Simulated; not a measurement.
Write the native input for the program that does the following.

| Property | Result |
| --- | --- |
| Task | single point |
| Functional | PBE |
| Potentials or basis | built-in PAW |
| Cutoff | 420 eV (not typed: the program's choice for these potentials) |
| k mesh | 10 × 10 × 10 |
| Occupations | fermi-dirac, width 0.05 eV |
| Spin | no spin polarisation |

Crystal: Ti2C.

```
Ti C
1.0
     1.54070    0.88952    4.81377
    -1.54070    0.88952    4.81377
     0.00000   -1.77905    4.81377
Ti C
2 1
Cartesian
  0.0000 0.0000 10.8960
  0.0000 0.0000 3.5453
  0.0000 0.0000 7.2207
```

The cell comes from a database or a generator and needn't be the stable form of this composition.

These files were run (other wordings do the same):

input.yaml

```yaml
crystal:
  lattice:
    - [1.540698181, 0.8895225095, 4.8137698526]
    - [-1.540698181, 0.8895225095, 4.8137698526]
    - [0.0, -1.7790450191, 4.8137698526]
  atoms:
    - { symbol: Ti, position: [0.75450217, 0.75450217, 0.75450217] }
    - { symbol: Ti, position: [0.24549783, 0.24549783, 0.24549783] }
    - { symbol: C, position: [0.5, 0.5, 0.5] }
hamiltonian:
  xc: pbe
  pseudopotentials: { kind: paw }
kpoints:
  mp_grid: { grid: [10, 10, 10] }
scf:
  occupations: { method: fermi_dirac, width: 0.05 }
output:
  forces: true
  stress: true
  eigenvalues: true
```

Potentials or basis: built-in PAW.

Run with:

```bash
$ dft run input.yaml --threads 2 --pin off --max-ram 5120MiB --backend cpu --events-out ev --progress --plain --runs-dir out
```

Results of the run:

```yaml
Pressure: 0.6 GPa
Largest_force: 0.014 eV/Å
Band_gap_on_the_k_mesh: none (metal or under the smearing width)
```

Run time: 1.9 s on 2 threads of Arm Neoverse V2 (shared host), peak memory 0.36 GiB.
